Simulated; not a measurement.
# Th2SbN2: relaxing cell and atoms, part 2 of 2

The start is Th2SbN2, a crystal from a database, its volume scaled a little. Where does it settle when we relax cell and atoms, and what is it like there?

DFT, PBE, no spin polarisation, plane waves, PAW. Relaxing cell and atoms. The steps go on from the part before.

### 7 Summary of results

The summary covers parts 1 to 2.

| quantity | value |
| --- | --- |
| moves | 5 |
| energy gained | 51.5 meV/atom |
| largest move | 0.15 Å (Th) |
| space group (0.01 Å), before / after | I4/mmm / I4/mmm |
| cell | a = 4.055 Å, b = 4.055 Å, c = 7.507 Å, α = 74.33°, β = 74.33°, γ = 90.00° |
| volume | 22.82 Å³/atom (+5.7 %) |
| pressure at the end | 0.02 GPa |
| formation energy (elements from separate runs) | -1.51 eV/atom |
| character | metal |
| density of states, mean within 0.25 eV of the Fermi level | 1.6 per eV per cell |
| Bader charges | N -1.65, Sb -1.09, Th +2.20 e |

What this shows: The volume grew by 5.7 %, and the largest move of an atom is 0.15 Å apart from the change of the cell; the energy fell by 51.5 meV per atom. The run held to 16 symmetry operations, so a lower structure without them is not ruled out. Bands cross the Fermi level: a metal; within 0.25 eV of the Fermi level the density of states averages 1.6 per eV per cell, mostly Sb p (62 %) and N p (13 %). Th loses most charge (+2.20 e on average) and N gains most (-1.65 e). Against the elements' reference phases (N2 molecule, Sb A7 rhombohedral, Th fcc; separate runs with the same functional) the formation energy is -1.51 eV per atom, so it is bound against them, though other compounds may compete.

Limits of this run: an odd count of electrons without spin polarisation forces a partly filled band.

The run behind this (5 atoms in its input) took 61 s of wall time on 2 threads of Arm Neoverse V1, with a peak memory of 0.47 GiB. Command: `dft run input.yaml --threads 2 --pin off --max-ram 2560MiB --backend cpu --events-out ev --progress --plain --runs-dir out`. The host was shared with other jobs. The program was a development build.
